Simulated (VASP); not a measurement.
Wanted: the native input for a VASP 6.6.1 run.

```
Task                   : single point
Functional             : PBE
Potentials or basis    : VASP PAW PBE potentials, release 64 (Y_sv, N)
Cutoff                 : 520 eV
k mesh                 : 12 × 12 × 12
Occupations            : gaussian, width 0.03 eV
Spin                   : no spin polarisation
Dipole correction      : no
Further INCAR settings : ALGO = Fast; EDIFF = 1e-06; NBANDS = 15
```

The structure of YN lies in POSCAR:

```
YN
1.0
    0.0000000000      2.4385000000      2.4385000000
    2.4385000000      0.0000000000      2.4385000000
    2.4385000000      2.4385000000      0.0000000000
Y N
1 1
Direct
    0.0000000000      0.0000000000      0.0000000000
    0.4846216937      0.4846216937      0.5153783063
```

The cell isn't the ideal one: all N atoms moved +0.075 Å, as atom 2 towards its neighbour atom 1 (Y) at 2.438 Å.

One way to write it, as run:

INCAR

```
SYSTEM = YN
PREC = Accurate
ENCUT = 520
EDIFF = 1E-6
ISMEAR = 0
SIGMA = 0.03
LREAL = .False.
LASPH = .True.
NELM = 100
ALGO = Fast
ISIF = 2
LWAVE = .False.
LCHARG = .False.
GGA = PE
NBANDS = 15
```

KPOINTS

```
regular mesh
0
Gamma
  12 12 12
  0 0 0
```

Potentials or basis: VASP PAW PBE potentials, release 64 (Y_sv, N).

Launch:

```sh
$ cat potpaw_PBE.64/Y_sv/POTCAR potpaw_PBE.64/N/POTCAR > POTCAR
$ mpirun -np 1 vasp_std > vasp.out
```

Results of the run:

- Pressure: 2.9 GPa
- Largest force: 0.154 eV/Å
- Band gap on the k mesh: 0.22 eV, indirect (least direct gap 0.56 eV)

Run time: 78 s on 1 thread of Intel(R) Xeon(R) Platinum 8488C (Sapphire Rapids), with other jobs on the host, peak memory 0.23 GiB.
